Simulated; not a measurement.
# SiC (F-43m): phonons and dielectric response

Aim: the lattice vibrations of SiC (F-43m) at its relaxed cell, and whether any of them is unstable, with its dielectric response.

The COD entry's cell or inner coordinates are ideal or old and differ from later refinements, so a difference from it is no clean test against experiment.

Computed with an electronic-structure code (DFT r²SCAN, scalar-relativistic, plane waves, PAW, unless a step's input says otherwise).

4 further runs of the same task are left out: 4 set aside as unsound or not needed.

## (1) The structure to begin with

Symmetry: F-43m, No. 216, cubic system. The conventional cell has a = 4.356 Å, b = 4.356 Å, c = 4.356 Å, α = 90.00°, β = 90.00°, γ = 90.00°. Around Si (site symmetry -43m) lie 4 C at 1.89 Å. Around C (site symmetry -43m) lie 4 Si at 1.89 Å.

As a file:

```xyz
2
Lattice="0.0000 2.1781 2.1781 2.1781 0.0000 2.1781 2.1781 2.1781 0.0000" Properties=species:S:1:pos:R:3 pbc="T T T"
Si    0.0000    0.0000    0.0000
C     3.2672    3.2672    3.2672
```

This cell comes from an earlier session at r²SCAN: 10.334 Å³/atom at 0.01 GPa, on a 10×10×10 mesh.

## (2) Response at Γ by perturbation theory

Contents of input.yaml:

```yaml
crystal:
  lattice:
    - [0.0, 2.1781342462, 2.1781342462]
    - [2.1781342462, 0.0, 2.1781342462]
    - [2.1781342462, 2.1781342462, 0.0]
  atoms:
    - { symbol: Si, position: [0.0, 0.0, 0.0] }
    - { symbol: C, position: [0.75, 0.75, 0.75] }
basis:
  ecutwfc: 500
  ecutrho_ratio: 4
kpoints:
  mp_grid: { grid: [10, 10, 10] }
hamiltonian:
  xc: r2scan
scf:
  occupations: { method: fixed }
output: {}
phonons:
  method: dfpt
  dielectric: true
  rigid_motions: translations
```

Launch:

```console
> dft run input.yaml --threads 4 --pin off --max-ram 7168MiB --backend cpu --events-out ev --progress --plain --runs-dir out
```

## (3) The dielectric function

Changes to input.yaml since step 2:

```diff
@@ -16,7 +16,9 @@
 scf:
-  occupations: { method: fixed }
-output: {}
-phonons:
-  method: dfpt
-  dielectric: true
-  rigid_motions: translations
+  occupations: { method: gaussian, width: 0.05 }
+  n_extra_bands: 20
+output:
+  forces: true
+  stress: true
+  eigenvalues: true
+  optics: { de: 0.05 }
+  efg: {}
```

## (4) Phonons from displacements in a 2×2×2 supercell

Changes to input.yaml since step 3:

```diff
@@ -17,8 +17,11 @@
   occupations: { method: gaussian, width: 0.05 }
-  n_extra_bands: 20
-output:
-  forces: true
-  stress: true
-  eigenvalues: true
-  optics: { de: 0.05 }
-  efg: {}
+output: {}
+phonons:
+  method: fd
+  supercell: [2, 2, 2]
+  qpath:
+    path:
+      - [[0.0, 0.0, 0.0], [-0.5, -0.5, 0.0], [-0.375, -0.375, 0.25]]
+      - [[-0.375, 0.0, 0.375], [0.0, 0.0, 0.0], [0.0, 0.0, 0.5], [-0.5, -0.25, 0.25], [-0.5, -0.5, 0.0]]
+    npoints: 6
+  temperatures: { t_min: 0, t_max: 1000, t_step: 100 }
```

What does the calculation give? Wanted: ε∞; ε0; Born charges; optical modes at Γ, without LO–TO splitting; strongest peak of ε2; ε∞, independent particles; highest frequency; imaginary modes; zero-point energy.

The runs gave:

```
                                   quantity                value
                  ε∞ (mean of the diagonal)                 6.52
                                         ε0                 9.80
        Born charges (mean of the diagonal)  Si +2.72; C -2.72 e
optical modes at Γ, without LO–TO splitting             799 cm⁻¹
                       strongest peak of ε2      25.0 at 7.50 eV
                  ε∞, independent particles                 6.54
                          highest frequency        980 cm⁻¹ at Γ
                            imaginary modes  none beyond 15 cm⁻¹
                          zero-point energy       111.3 meV/atom
```

What this shows: The lattice adds 3.3 to the electrons' 6.5 in the static dielectric constant. The long-range field lifts the highest mode from 799 to 979 cm⁻¹ (LO–TO splitting). On this grid of 0.25 eV, ε2 first passes 0.5 at 5.25 eV and peaks at 7.50 eV. The onset follows the calculated direct gap (5.05 eV on the mesh), and excitons are left out. No branch is imaginary beyond noise, so the structure is dynamically stable along this path. Points that don't fit the supercell are interpolated.

The gaps are Kohn-Sham values of a semilocal functional, not quasiparticle or optical gaps. Such gaps usually fall short of the measured ones.

Wall-clock times: r2SCAN single point (2 runs, 2 atoms), 2.1 to 11 s each; r2SCAN phonon run (2 runs), 48 to 69 s each. They ran on 4 threads of Intel Xeon at 2.5 GHz (Skylake/Cascade Lake). Each time covers all that its run computed. The hosts were shared, and the program was a development build.
